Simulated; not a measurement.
Crystal: Tl2S.

```
CELL_PARAMETERS angstrom
4.05000 0.00000 0.00000
-2.02500 3.50740 0.00000
0.00000 0.00000 6.06333
ATOMIC_POSITIONS crystal
Tl 0.66667 0.33333 0.27420
Tl 0.33333 0.66667 0.72580
S 0.00000 0.00000 0.00000
```

The cell comes from a database or a generator and needn't be the stable form of this composition.

- Program: an electronic-structure code
- Task: relaxation of cell and atoms
- Functional: LDA
- Potentials or basis: built-in PAW
- Cutoff: 420 eV (not typed: the program's choice for these potentials)
- k mesh: 8 × 8 × 5
- Occupations: fermi-dirac, width 0.05 eV
- Spin: no spin polarisation

At the start: volume 28.71 Å³/atom.

Q: Where does the relaxation end?

A: It ends after 8 steps and the volume is 27.34 Å³/atom (-4.8 %); space group P-3m1 (No. 164, to 0.05 Å).

The path:
| step | energy change (eV) | largest force (eV/Å) | volume (Å³) |
| --- | --- | --- | --- |
| 1 | 0.0000 | 0.0448 | 86.13 |
| 2 | -0.0150 | 0.0599 | 83.57 |
| 3 | -0.0214 | 0.0672 | 79.89 |
| 4 | -0.0284 | 0.0464 | 81.26 |
| 5 | -0.0313 | 0.0261 | 81.92 |
| 6 | -0.0327 | 0.0023 | 82.25 |
| 7 | -0.0328 | 0.0021 | 82.03 |
| 8 | -0.0325 | 0.0021 | 82.03 |

Final structure:
```
Tl S
1.0
     4.16439    0.00000    0.00000
    -2.08220    3.60647    0.00000
     0.00000    0.00000    5.46197
Tl S
2 1
Cartesian
  2.0822 1.2022 1.5599
  0.0000 2.4043 3.9021
  0.0000 0.0000 0.0000
```

Caveat: the plane-wave basis is chosen anew once the cell has moved, so the energies of steps on either side of that aren't comparable; the PAW data sets come from PBE, with cores solved anew for the run's functional, which leaves a small shift of forces and pressure.

The LDA cell relaxation behind this (3 atoms in its input) needed 12 s on 2 threads of Arm Neoverse V2, with a peak memory of 0.37 GiB. Launch command: `dft run input.yaml --threads 2 --pin off --max-ram 5632MiB --backend cpu --events-out ev --progress --plain --runs-dir out`. The host was shared, so the time is rough. The program was a development build.
